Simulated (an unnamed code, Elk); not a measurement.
## Where the states of LaBi lie

```
CELL_PARAMETERS angstrom
0.00000 3.28250 3.28250
3.28250 0.00000 3.28250
3.28250 3.28250 0.00000
ATOMIC_POSITIONS crystal
La 0.00000 0.00000 0.00000
Bi 0.50000 0.50000 0.50000
```

The cell is COD entry 9008657, as deposited and not checked against the literature; nothing was relaxed. It differs from other determinations.

Spin–orbit coupling is left out, though it moves levels of the heavy atoms by tenths of an eV or more.

All numbers below come from DFT, PBE, all-electron APW+lo, Dirac cores, scalar-relativistic bands in Elk 11.2.3 with local patches.

The runs use a Γ-centred 8×8×8 k mesh, Fermi–Dirac smearing of 0.0816 eV, R·Kmax = 8 on the mean sphere radius, lmax = 10, no spin polarisation; local orbitals for empty d or f shells were added to the species files; the unnamed code's LAPW agrees with Elk's plain run of this crystal in finding no gap (where the two part, Elk's levels and gaps are left out).

States per eV and cell, averaged over 0.4 eV, from -3.6 to 3.9 eV, with energies (bin centres) from the Fermi level; empty bins are left out. The partial columns, the largest 5 alone, are parts inside the muffin-tin spheres by angular momentum, or the part between the spheres (interstitial), summed over atoms of an element.

| E (eV) | total | La f | interstitial | La d | Bi p | Bi d |
| --- | --- | --- | --- | --- | --- | --- |
| -3.5 | 0.01 | 0.00 | 0.01 | 0.00 | 0.00 | 0.00 |
| -3.1 | 0.33 | 0.00 | 0.19 | 0.02 | 0.10 | 0.00 |
| -2.7 | 1.30 | 0.01 | 0.74 | 0.09 | 0.39 | 0.00 |
| -2.3 | 1.85 | 0.01 | 1.01 | 0.13 | 0.58 | 0.00 |
| -2.0 | 1.28 | 0.01 | 0.68 | 0.09 | 0.42 | 0.00 |
| -1.6 | 3.39 | 0.04 | 1.60 | 0.46 | 1.17 | 0.01 |
| -1.2 | 4.32 | 0.08 | 1.99 | 0.60 | 1.50 | 0.02 |
| -0.8 | 2.13 | 0.10 | 0.95 | 0.26 | 0.75 | 0.01 |
| -0.4 | 0.82 | 0.06 | 0.34 | 0.09 | 0.30 | 0.00 |
| 0.0 | 0.19 | 0.02 | 0.08 | 0.03 | 0.05 | 0.00 |
| 0.4 | 0.32 | 0.04 | 0.16 | 0.08 | 0.02 | 0.01 |
| 0.7 | 0.84 | 0.16 | 0.39 | 0.20 | 0.06 | 0.03 |
| 1.1 | 1.91 | 0.64 | 0.73 | 0.37 | 0.09 | 0.05 |
| 1.5 | 4.57 | 2.84 | 1.05 | 0.51 | 0.08 | 0.07 |
| 1.9 | 18.03 | 15.77 | 1.48 | 0.58 | 0.05 | 0.10 |
| 2.3 | 12.88 | 11.29 | 0.87 | 0.57 | 0.06 | 0.05 |
| 2.7 | 4.31 | 1.87 | 0.99 | 1.21 | 0.10 | 0.05 |
| 3.1 | 4.11 | 0.72 | 1.31 | 1.77 | 0.10 | 0.06 |
| 3.4 | 3.58 | 0.36 | 1.22 | 1.62 | 0.15 | 0.06 |
| 3.8 | 2.91 | 0.25 | 0.94 | 1.34 | 0.22 | 0.05 |

Wall times with 2 atoms in the input: unnamed code, 28 s on one thread (processor not recorded). Some hosts were shared, so the times are rough. The unnamed code was a development build.
